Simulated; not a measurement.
C2H5OH on a (111) slab of ZrO₂ (Fm-3m (No. 225)), 9 planes, outer planes O (top) and O (bottom), 1 a cell of 44.8 Å², relaxed and still whole (its atoms last):

```xyz
45
Lattice="7.1949 0.0000 0.0000 -3.5975 6.2310 0.0000 0.0000 0.0000 27.4311" Properties=species:S:1:pos:R:3 pbc="T T T"
O     1.7987    3.1155    8.0000
O     3.5975    0.0000    8.0000
O    -1.7987    3.1155    8.0000
O     0.0000    0.0000    8.0000
Zr    1.7987    1.0385    8.7343
Zr    0.0000    4.1540    8.7343
Zr    5.3962    1.0385    8.7343
Zr    3.5975    4.1540    8.7343
O     3.5975    2.0770    9.4687
O     1.7987    5.1925    9.4687
O     0.0000    2.0770    9.4687
O    -1.7987    5.1925    9.4687
O     3.5975    4.1540   10.9373
O     5.3962    1.0385   10.9373
O     0.0000    4.1540   10.9373
O     1.7987    1.0385   10.9373
Zr    3.5959    2.0806   11.6702
Zr    1.8013    5.1895   11.6622
Zr   -0.0018    2.0793   11.6565
Zr   -1.8015    5.1924   11.6713
O    -1.8211    3.1328   12.4484
O    -0.0136   -0.0312   12.4105
O     1.8160    3.1430   12.4141
O     3.6143   -0.0129   12.3780
O    -1.7637    5.2717   13.8447
O     0.0280    2.0546   13.7709
O     1.7642    5.2191   13.8700
O     3.5551    2.0058   13.8349
Zr   -1.7901    3.1129   14.6075
Zr    0.0024    0.0230   14.5668
Zr    1.7797    3.0938   14.5727
Zr    3.6169   -0.0061   14.5374
O    -0.0250    4.0822   15.3533
O     1.7214    1.0983   15.4403
O     3.6190    4.1331   15.3030
O     5.4429    1.0980   15.3567
C     3.9849    1.6558   18.3882
C     3.3613    0.2864   18.1647
O     1.9442    0.3125   18.0947
H     5.0810    1.5847   18.4258
H     3.6276    2.0879   19.3314
H     3.7179    2.3512   17.5784
H     3.7948   -0.1820   17.2470
H     3.6250   -0.3996   18.9823
H     1.7281    0.7401   17.2360
```

All numbers below come from DFT PBE+D3(BJ), scalar-relativistic, plane waves, PAW. Plane waves to 420 eV, a k mesh through Γ of 3×3×1 on the computed 45-atom cell and Gaussian smearing (0.05 eV); no spin polarisation. A dipole correction removes the field between periodic images along c.

It binds with 0.47 eV a molecule against the clean slab and the free molecule (no zero-point or thermal terms); its shortest contact is H–O 1.83 Å. Take first-order desorption with no barrier to adsorption, no reaction on the face and an assumed prefactor of 10^13 s⁻¹.

(1) How long does a molecule stay at 573 K?

(2) Where does its peak lie in a desorption experiment heated at 2 K/s?

(3) Another start (heteroatom down) ends as H + H5C2O with E_ads = -1.43 eV (negative is bound). What does this add?

Results:

(1) τ = ν⁻¹·exp(E/k_BT) with k_BT = 0.0494 eV: E/k_BT = 9.5, so τ ≈ 1×10^-9 s. At about one hit a site a second (10⁻⁶ mbar) the coverage is near τ × 1 s⁻¹, so a layer needs roughly 7×10^2 mbar.

(2) The peak obeys E/(k_B·T_p²) = (ν/β)·exp(−E/k_BT_p). Solving gives T_p ≈ 176 K (E/k_BT_p = 31.0). An error of 0.1 eV in E moves it by about 37 K, and larger molecules have larger prefactors, which lowers it.

(3) The reacted state lies 0.96 eV below the whole molecule, and a relaxation reached it with no barrier from that start. The whole molecule may then be a precursor, and τ and T_p above hold only if it doesn't react first.

The reference crystal is the fluorite-type form of ZrO2, which isn't its usual structure.

Wall time of the runs, where recorded: PBE+D3(BJ) cell relaxation (3 atoms), 1.8 s on 4 threads; PBE+D3(BJ) single point (3 runs, 9 to 45 atoms), 2.7 to 28 s each on 4 threads; PBE+D3(BJ) relaxation (4 runs, 9 to 45 atoms), 24 s to 18 min each on 4 to 8 threads. They ran on various AMD EPYC and Intel Xeon processors. Launch command of the longest: `dft run input.yaml --threads 4 --pin off --max-ram 10240MiB --backend cpu --events-out ev --progress --plain --runs-dir out`. Each time covers all that its run computed. The hosts were shared, and the program was a development build.
